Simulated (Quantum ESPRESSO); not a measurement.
# Li3ClO (Pm-3m) in Quantum ESPRESSO: further runs

Runs on Li3ClO. Level: PBEsol. Tasks: single point, equation of state.

Program: Quantum ESPRESSO 7.5. These are calculated values, not measurements. Logs are shortened: lines on timing, memory, paths and dates and some standing lists are left out, and cuts for length are marked.

### 1 Starting point

It takes space group Pm-3m (No. 221, cubic). The conventional cell has a = 3.908 Å, b = 3.908 Å, c = 3.908 Å, α = 90.00°, β = 90.00°, γ = 90.00°. Cl (site symmetry m-3m) is surrounded by 12 Li at 2.76 Å. Around O (site symmetry m-3m) lie 6 Li at 1.95 Å. Li (site symmetry 4/mmm) is surrounded by 2 O at 1.95 Å.

The cell comes from a database or a generator and needn't be the stable form of this composition.

### 2 Single point, PBEsol, 11.22 Å³/atom

Input file pw.in:

```
&CONTROL
  calculation = 'scf'
  prefix = 'pwscf'
  outdir = './tmp'
  pseudo_dir = './pseudo'
  tstress = .true.
  disk_io = 'nowf'
/
&SYSTEM
  ibrav = 0
  nat = 5
  ntyp = 3
  ecutwfc = 45
  ecutrho = 360
  nbnd = 18
  occupations = 'smearing'
  smearing = 'fd'
  degauss = 0.00367493
/
&ELECTRONS
  conv_thr = 1d-09
  electron_maxstep = 120
  mixing_beta = 0.5
/
ATOMIC_SPECIES
Cl    35.4500 cl_pbesol_v1.4.uspp.F.UPF
O     15.9990 o_pbesol_v1.2.uspp.F.UPF
Li     6.9400 li_pbesol_v1.4.uspp.F.UPF
CELL_PARAMETERS angstrom
   3.8285526334    0.0000000000    0.0000000000
   0.0000000000    3.8285526334    0.0000000000
   0.0000000000    0.0000000000    3.8285526334
ATOMIC_POSITIONS crystal
Cl     0.0000000000    0.0000000000    0.0000000000
O      0.5000000000    0.5000000000    0.5000000000
Li     0.5000000000    0.5000000000    0.0000000000
Li     0.5000000000    0.0000000000    0.5000000000
Li     0.0000000000    0.5000000000    0.5000000000
K_POINTS automatic
7 7 7 0 0 0
```

Potentials or basis: GBRV 1.5 PBEsol.

On the command line:

```bash
$ OMP_NUM_THREADS=1 mpirun -n 2 pw.x -nk 2 -in pw.in > pw.out
```

pw.out:

```text
This program is part of the open-source Quantum ESPRESSO suite
     for quantum simulation of materials; please cite
[... 6 lines left out ...]
     using ibrav=0 with symmetry is DISCOURAGED, use correct ibrav instead

     K-points division:     npool     =       2
     Subspace diagonalization in iterative solution of the eigenvalue problem:
     a serial algorithm will be used

     G-vector sticks info
     --------------------
     sticks:   dense  smooth     PW     G-vecs:    dense   smooth      PW
     Sum        1489     749    221                43723    15515    2517

     Using Slab Decomposition

     bravais-lattice index     =            0
     lattice parameter (alat)  =       7.2349  a.u.
     unit-cell volume          =     378.7045 (a.u.)^3
     number of atoms/cell      =            5
     number of atomic types    =            3
     number of electrons       =        22.00
     number of Kohn-Sham states=           18
     kinetic-energy cutoff     =      45.0000  Ry
     charge density cutoff     =     360.0000  Ry
     scf convergence threshold =      1.0E-09
     mixing beta               =       0.5000
     number of iterations used =            8  plain     mixing
     Exchange-correlation= SLA  PW   PSX  PSC
                           (   1   4  10   8   0   0   0)

     celldm(1)=   7.234916  celldm(2)=   0.000000  celldm(3)=   0.000000
     celldm(4)=   0.000000  celldm(5)=   0.000000  celldm(6)=   0.000000

     crystal axes: (cart. coord. in units of alat)
               a(1) = (   1.000000   0.000000   0.000000 )
               a(2) = (   0.000000   1.000000   0.000000 )
               a(3) = (   0.000000   0.000000   1.000000 )

     reciprocal axes: (cart. coord. in units 2 pi/alat)
               b(1) = (  1.000000  0.000000  0.000000 )
               b(2) = (  0.000000  1.000000  0.000000 )
               b(3) = (  0.000000  0.000000  1.000000 )

     PseudoPot. # 1 for Cl read from file:
     cl_pbesol_v1.4.uspp.F.UPF
     Pseudo is Ultrasoft + core correction, Zval =  7.0
     Generated by new atomic code, or converted to UPF format
     Using radial grid of  909 points,  6 beta functions with:
                l(1) =   0
                l(2) =   0
                l(3) =   1
                l(4) =   1
                l(5) =   2
                l(6) =   2
     Q(r) pseudized with  8 coefficients,  rinner =    1.300   1.300   1.300
                                                       1.300   1.300

     PseudoPot. # 2 for O  read from file:
     o_pbesol_v1.2.uspp.F.UPF
     Pseudo is Ultrasoft + core correction, Zval =  6.0
     Generated by new atomic code, or converted to UPF format
     Using radial grid of  737 points,  5 beta functions with:
                l(1) =   0
                l(2) =   0
                l(3) =   1
                l(4) =   1
                l(5) =   2
     Q(r) pseudized with  8 coefficients,  rinner =    0.900   0.900   0.900
                                                       0.900   0.900

     PseudoPot. # 3 for Li read from file:
     li_pbesol_v1.4.uspp.F.UPF
     Pseudo is Ultrasoft, Zval =  3.0
     Generated by new atomic code, or converted to UPF format
     Using radial grid of  751 points,  5 beta functions with:
                l(1) =   0
                l(2) =   0
                l(3) =   0
                l(4) =   1
                l(5) =   1
     Q(r) pseudized with 10 coefficients,  rinner =    1.150   1.150   1.150

     atomic species   valence    mass     pseudopotential
     Cl                7.00    35.45000     Cl( 1.00)
     O                 6.00    15.99900     O ( 1.00)
     Li                3.00     6.94000     Li( 1.00)

     48 Sym. Ops., with inversion, found

   Cartesian axes

     site n.     atom                  positions (alat units)
         1        Cl     tau(   1) = (   0.0000000   0.0000000   0.0000000  )
         2        O      tau(   2) = (   0.5000000   0.5000000   0.5000000  )
         3        Li     tau(   3) = (   0.5000000   0.5000000   0.0000000  )
         4        Li     tau(   4) = (   0.5000000   0.0000000   0.5000000  )
         5        Li     tau(   5) = (   0.0000000   0.5000000   0.5000000  )

     number of k points=    20  Fermi-Dirac smearing, width (Ry)=  0.0037
                       cart. coord. in units 2pi/alat
        k(    1) = (   0.0000000   0.0000000   0.0000000), wk =   0.0058309
        k(    2) = (   0.0000000   0.0000000   0.1428571), wk =   0.0349854
        k(    3) = (   0.0000000   0.0000000   0.2857143), wk =   0.0349854
        k(    4) = (   0.0000000   0.0000000   0.4285714), wk =   0.0349854
        k(    5) = (   0.0000000   0.1428571   0.1428571), wk =   0.0699708
        k(    6) = (   0.0000000   0.1428571   0.2857143), wk =   0.1399417
[... 12 lines left out ...]
        k(   19) = (   0.2857143   0.4285714   0.4285714), wk =   0.1399417
        k(   20) = (   0.4285714   0.4285714   0.4285714), wk =   0.0466472

     Dense  grid:    43723 G-vectors     FFT dimensions: (  45,  45,  45)

     Smooth grid:    15515 G-vectors     FFT dimensions: (  32,  32,  32)

     Check: negative core charge=   -0.000001

     Initial potential from superposition of free atoms

     starting charge      20.6476, renormalised to      22.0000

     negative rho (up, down):  1.554E-02 0.000E+00
     Starting wfcs are   23 randomized atomic wfcs

     Self-consistent Calculation

     iteration #  1     ecut=    45.00 Ry     beta= 0.50
     Davidson diagonalization with overlap
     ethr =  1.00E-02,  avg # of iterations =  4.1

     negative rho (up, down):  1.444E-02 0.000E+00

     total energy              =    -108.95812166 Ry
     estimated scf accuracy    <       0.40091739 Ry

     iteration #  2     ecut=    45.00 Ry     beta= 0.50
     Davidson diagonalization with overlap
     ethr =  1.82E-03,  avg # of iterations =  2.2

     negative rho (up, down):  1.451E-02 0.000E+00

     total energy              =    -109.04127828 Ry
     estimated scf accuracy    <       0.19357714 Ry

     iteration #  3     ecut=    45.00 Ry     beta= 0.50
     Davidson diagonalization with overlap
     ethr =  8.80E-04,  avg # of iterations =  2.0

     negative rho (up, down):  1.446E-02 0.000E+00

     total energy              =    -109.07119388 Ry
     estimated scf accuracy    <       0.01329536 Ry

     iteration #  4     ecut=    45.00 Ry     beta= 0.50
     Davidson diagonalization with overlap
     ethr =  6.04E-05,  avg # of iterations =  4.8

     negative rho (up, down):  1.440E-02 0.000E+00

     total energy              =    -109.07245579 Ry
     estimated scf accuracy    <       0.00049649 Ry

     iteration #  5     ecut=    45.00 Ry     beta= 0.50
     Davidson diagonalization with overlap
     ethr =  2.26E-06,  avg # of iterations =  6.2

     negative rho (up, down):  1.432E-02 0.000E+00

     total energy              =    -109.07265285 Ry
     estimated scf accuracy    <       0.00003006 Ry
[... 10 lines left out ...]
     iteration #  7     ecut=    45.00 Ry     beta= 0.50
     Davidson diagonalization with overlap
     ethr =  1.05E-07,  avg # of iterations =  1.9

     negative rho (up, down):  1.433E-02 0.000E+00

     total energy              =    -109.07266463 Ry
     estimated scf accuracy    <       0.00000007 Ry

     iteration #  8     ecut=    45.00 Ry     beta= 0.50
     Davidson diagonalization with overlap
     ethr =  3.12E-10,  avg # of iterations =  7.0

     negative rho (up, down):  1.432E-02 0.000E+00

     total energy              =    -109.07266521 Ry
     estimated scf accuracy    <       0.00000010 Ry

     iteration #  9     ecut=    45.00 Ry     beta= 0.50
     Davidson diagonalization with overlap
     ethr =  3.12E-10,  avg # of iterations =  1.6

     negative rho (up, down):  1.432E-02 0.000E+00

     total energy              =    -109.07266521 Ry
     estimated scf accuracy    <       0.00000003 Ry

     iteration # 10     ecut=    45.00 Ry     beta= 0.50
     Davidson diagonalization with overlap
     ethr =  1.15E-10,  avg # of iterations =  2.0

     negative rho (up, down):  1.432E-02 0.000E+00

     End of self-consistent calculation

          k = 0.0000 0.0000 0.0000 (  1935 PWs)   bands (ev):

   -39.4087 -39.3208 -39.3208 -11.8493 -10.8663   0.1930   0.1930   0.1930
     2.7877   2.7877   2.7877   8.3386  10.2285  10.2285  15.4052  15.4052
    15.4052  16.5564

          k = 0.0000 0.0000 0.1429 (  1919 PWs)   bands (ev):

   -39.4047 -39.3244 -39.3207 -11.8059 -10.9186   0.1013   0.2898   0.2898
     2.6374   2.6974   2.6974   8.6792  10.1134  10.7109  13.9897  13.9897
    15.2890  15.4092

          k = 0.0000 0.0000 0.2857 (  1948 PWs)   bands (ev):

   -39.3940 -39.3344 -39.3205 -11.6860 -11.0578  -0.1263   0.5480   0.5480
     2.4106   2.4488   2.4488   9.3424   9.8769  11.9779  12.8921  12.8921
    14.9542  14.9543

          k = 0.0000 0.0000 0.4286 (  1936 PWs)   bands (ev):

   -39.3814 -39.3464 -39.3204 -11.5281 -11.2302  -0.3221   0.8321   0.8321
     2.1674   2.1674   2.3009   9.7052   9.8880  12.3628  12.3628  12.8633
    14.6005  14.6005

          k = 0.0000 0.1429 0.1429 (  1937 PWs)   bands (ev):

   -39.4009 -39.3260 -39.3226 -11.7666 -10.9628  -0.0222   0.3617   0.3813
     2.3271   2.6264   2.8770   8.9293  10.3150  10.8474  13.3265  13.5975
    14.1473  15.1552

          k = 0.0000 0.1429 0.2857 (  1928 PWs)   bands (ev):

   -39.3906 -39.3348 -39.3232 -11.6602 -11.0793  -0.2459   0.4088   0.6225
     2.1776   2.4266   2.8521   9.2702  10.3156  11.9646  12.4375  12.6414
    13.6744  15.0229

          k = 0.0000 0.1429 0.4286 (  1939 PWs)   bands (ev):

   -39.3783 -39.3463 -39.3231 -11.5301 -11.2168  -0.4360   0.4171   0.8802
     2.1972   2.3013   2.6663   9.4266  10.3853  11.7268  12.1337  13.2131
    13.3600  15.1200

          k = 0.0000 0.2857 0.2857 (  1931 PWs)   bands (ev):

   -39.3813 -39.3376 -39.3286 -11.5981 -11.1310  -0.4604   0.0050   0.8109
     2.3550   2.3901   3.1045   8.9243  11.2936  11.7636  12.0619  12.3151
    12.6145  15.5448
[... 43 lines left out ...]
          k = 0.1429 0.4286 0.4286 (  1933 PWs)   bands (ev):

   -39.3576 -39.3469 -39.3410 -11.5711 -11.1114  -0.7133  -0.6602   0.7175
     2.3600   3.1207   3.1666   8.9080  10.4609  11.2929  11.4599  13.4114
    13.6163  17.3906

          k = 0.2857 0.2857 0.2857 (  1920 PWs)   bands (ev):

   -39.3714 -39.3373 -39.3373 -11.5830 -11.1134  -0.2050  -0.2050  -0.0729
     2.6888   2.6888   2.8111  10.2974  11.1815  11.2145  11.2145  12.6427
    12.6427  16.9246

          k = 0.2857 0.2857 0.4286 (  1929 PWs)   bands (ev):

   -39.3622 -39.3459 -39.3372 -11.5821 -11.0943  -0.5813  -0.1663  -0.0282
     2.4205   2.8622   2.9924  10.1730  10.6933  11.2021  12.2835  12.3986
    12.9829  17.2907

          k = 0.2857 0.4286 0.4286 (  1925 PWs)   bands (ev):

   -39.3547 -39.3466 -39.3432 -11.6063 -11.0438  -0.5619  -0.5467   0.0312
     2.4590   2.8425   2.9246  10.3725  10.9138  11.4526  11.8696  12.8910
    13.1691  16.5837

          k = 0.4286 0.4286 0.4286 (  1902 PWs)   bands (ev):

   -39.3508 -39.3465 -39.3465 -11.6344 -10.9877  -0.4518  -0.4211  -0.4211
     2.5677   2.5677   2.7064  11.2554  11.8680  11.8680  12.3549  12.4988
    12.4988  15.3574

     the Fermi energy is     7.0532 ev

!    total energy              =    -109.07266521 Ry
     estimated scf accuracy    <          1.8E-10 Ry
     smearing contrib. (-TS)   =      -0.00000000 Ry
     internal energy E=F+TS    =    -109.07266521 Ry

     The total energy is F=E-TS. E is the sum of the following terms:
     one-electron contribution =     -36.94123662 Ry
     hartree contribution      =      23.85413768 Ry
     xc contribution           =     -26.82726386 Ry
     ewald contribution        =     -69.15830240 Ry

     convergence has been achieved in  10 iterations

     Computing stress (Cartesian axis) and pressure

     negative rho (up, down):  1.432E-02 0.000E+00
          total   stress  (Ry/bohr**3)                   (kbar)     P=        4.86
   0.00003306   0.00000000   0.00000000            4.86        0.00        0.00
   0.00000000   0.00003306   0.00000000            0.00        4.86        0.00
   0.00000000   0.00000000   0.00003306            0.00        0.00        4.86

=------------------------------------------------------------------------------=
   JOB DONE.
=------------------------------------------------------------------------------=
```

Run time: 12 s. Hardware: 2 MPI ranks of Intel Xeon Platinum 8488C (Sapphire Rapids), shared host; peak memory 0.34 GiB.

Results:

```yaml
Free_energy: -1484.0092 eV
Pressure: 0.5 GPa
Band_gap_on_the_k_mesh: 4.93 eV, direct
```

Caveat: an odd mesh through Γ misses points on the zone boundary, where band edges often lie.

### 3 Single point, PBEsol, 11.46 Å³/atom

Changes to pw.in since step 2:

```diff
@@ -29,5 +29,5 @@
 CELL_PARAMETERS angstrom
-   3.8285526334    0.0000000000    0.0000000000
-   0.0000000000    3.8285526334    0.0000000000
-   0.0000000000    0.0000000000    3.8285526334
+   3.8555151600    0.0000000000    0.0000000000
+   0.0000000000    3.8555151600    0.0000000000
+   0.0000000000    0.0000000000    3.8555151600
 ATOMIC_POSITIONS crystal
```

Potentials or basis: GBRV 1.5 PBEsol.

On the command line:

```bash
$ OMP_NUM_THREADS=1 mpirun -n 2 pw.x -nk 2 -in pw.in > pw.out
```

Run time: 9.4 s. Hardware: 2 MPI ranks of Intel Xeon Platinum 8488C (Sapphire Rapids), shared host; peak memory 0.34 GiB.

It converged, with:

```yaml
Free_energy: -1484.0087 eV
Pressure: -0.7 GPa
Band_gap_on_the_k_mesh: 4.89 eV, indirect (least direct gap 4.91 eV)
```

Caveat: an odd mesh through Γ misses points on the zone boundary, where band edges often lie.

### 4 Single point, PBEsol, 11.70 Å³/atom

Changes to pw.in since step 3:

```diff
@@ -29,5 +29,5 @@
 CELL_PARAMETERS angstrom
-   3.8555151600    0.0000000000    0.0000000000
-   0.0000000000    3.8555151600    0.0000000000
-   0.0000000000    0.0000000000    3.8555151600
+   3.8821057600    0.0000000000    0.0000000000
+   0.0000000000    3.8821057600    0.0000000000
+   0.0000000000    0.0000000000    3.8821057600
 ATOMIC_POSITIONS crystal
```

On the command line:

```bash
$ OMP_NUM_THREADS=1 mpirun -n 2 pw.x -nk 2 -in pw.in > pw.out
```

Run time: 15 s. Hardware: 2 MPI ranks of Intel Xeon Platinum 8488C (Sapphire Rapids), shared host; peak memory 0.34 GiB.

The run converged. Its results:

```yaml
Free_energy: -1484.0000 eV
Pressure: -1.7 GPa
Band_gap_on_the_k_mesh: 4.76 eV, indirect (least direct gap 4.89 eV)
```

Caveat: an odd mesh through Γ misses points on the zone boundary, where band edges often lie.

### 5 Single point, PBEsol, 11.94 Å³/atom

Changes to pw.in since step 4:

```diff
@@ -29,5 +29,5 @@
 CELL_PARAMETERS angstrom
-   3.8821057600    0.0000000000    0.0000000000
-   0.0000000000    3.8821057600    0.0000000000
-   0.0000000000    0.0000000000    3.8821057600
+   3.9083370000    0.0000000000    0.0000000000
+   0.0000000000    3.9083370000    0.0000000000
+   0.0000000000    0.0000000000    3.9083370000
 ATOMIC_POSITIONS crystal
```

On the command line:

```bash
$ OMP_NUM_THREADS=1 mpirun -n 2 pw.x -nk 2 -in pw.in > pw.out
```

Run time: 10 s. Hardware: 2 MPI ranks of Intel Xeon Platinum 8488C (Sapphire Rapids), shared host; peak memory 0.32 GiB.

The run converged. Its results:

- Free energy: -1483.9838 eV
- Pressure: -2.7 GPa
- Band gap on the k mesh: 4.64 eV, indirect (least direct gap 4.87 eV)

Caveat: an odd mesh through Γ misses points on the zone boundary, where band edges often lie.

### 6 Single point, PBEsol, 12.18 Å³/atom

Changes to pw.in since step 5:

```diff
@@ -29,5 +29,5 @@
 CELL_PARAMETERS angstrom
-   3.9083370000    0.0000000000    0.0000000000
-   0.0000000000    3.9083370000    0.0000000000
-   0.0000000000    0.0000000000    3.9083370000
+   3.9342207808    0.0000000000    0.0000000000
+   0.0000000000    3.9342207808    0.0000000000
+   0.0000000000    0.0000000000    3.9342207808
 ATOMIC_POSITIONS crystal
```

Potentials or basis: GBRV 1.5 PBEsol.

On the command line:

```bash
$ OMP_NUM_THREADS=1 mpirun -n 2 pw.x -nk 2 -in pw.in > pw.out
```

It took 10 s on 2 MPI ranks of Intel Xeon Platinum 8488C (Sapphire Rapids), shared host; peak memory 0.32 GiB.

Results (log left out):

```yaml
Free_energy: -1483.9608 eV
Pressure: -3.5 GPa
Band_gap_on_the_k_mesh: 4.52 eV, indirect (least direct gap 4.85 eV)
```

Caveat: an odd mesh through Γ misses points on the zone boundary, where band edges often lie.

### 7 Single point, PBEsol, 12.42 Å³/atom

Changes to pw.in since step 6:

```diff
@@ -29,5 +29,5 @@
 CELL_PARAMETERS angstrom
-   3.9342207808    0.0000000000    0.0000000000
-   0.0000000000    3.9342207808    0.0000000000
-   0.0000000000    0.0000000000    3.9342207808
+   3.9597683848    0.0000000000    0.0000000000
+   0.0000000000    3.9597683848    0.0000000000
+   0.0000000000    0.0000000000    3.9597683848
 ATOMIC_POSITIONS crystal
```

On the command line:

```bash
$ OMP_NUM_THREADS=1 mpirun -n 2 pw.x -nk 2 -in pw.in > pw.out
```

Wall time 14 s (2 MPI ranks of Intel Xeon Platinum 8488C (Sapphire Rapids), shared host); peak memory 0.32 GiB.

It converged, with:

- Free energy: -1483.9319 eV
- Pressure: -4.3 GPa
- Band gap on the k mesh: 4.41 eV, indirect (least direct gap 4.83 eV)

Caveat: an odd mesh through Γ misses points on the zone boundary, where band edges often lie.

### 8 Single point, PBEsol, 12.66 Å³/atom

Changes to pw.in since step 7:

```diff
@@ -29,5 +29,5 @@
 CELL_PARAMETERS angstrom
-   3.9597683848    0.0000000000    0.0000000000
-   0.0000000000    3.9597683848    0.0000000000
-   0.0000000000    0.0000000000    3.9597683848
+   3.9849905195    0.0000000000    0.0000000000
+   0.0000000000    3.9849905195    0.0000000000
+   0.0000000000    0.0000000000    3.9849905195
 ATOMIC_POSITIONS crystal
```

On the command line:

```bash
$ OMP_NUM_THREADS=1 mpirun -n 2 pw.x -nk 2 -in pw.in > pw.out
```

Run time: 12 s. Hardware: 2 MPI ranks of Intel Xeon Platinum 8488C (Sapphire Rapids), shared host; peak memory 0.34 GiB.

The run converged. Its results:

* Free energy: -1483.8975 eV
* Pressure: -5.0 GPa
* Band gap on the k mesh: 4.30 eV, indirect (least direct gap 4.74 eV)

Caveat: an odd mesh through Γ misses points on the zone boundary, where band edges often lie.

### 9 Equation of state, PBEsol

Potentials or basis: GBRV 1.5 PBEsol.

No new run: the results of the series are fitted here.

What came out:

* Equilibrium volume: 11.33 Å³/atom
* Bulk modulus: 56 GPa
* Pressure derivative of the bulk modulus: 4.1

Energy against volume, from the lowest point:
| volume (Å³/atom) | energy (meV/atom) |
| --- | --- |
| 11.224 | 0.00 |
| 11.462 | 0.10 |
| 11.701 | 1.85 |
| 11.940 | 5.09 |
| 12.179 | 9.67 |
| 12.418 | 15.47 |
| 12.656 | 22.34 |

### 10 The reference run

An earlier run on the cell as given: functional PBE; potentials or basis SSSP 1.3 efficiency PBE; cutoff 748 eV; density cutoff 5987 eV; k mesh 7 × 7 × 7; occupations fermi-dirac, width 0.05 eV; no spin polarisation.

- Pressure: -0.9 GPa
- Band gap on the k mesh: 4.76 eV, indirect (least direct gap 5.00 eV)
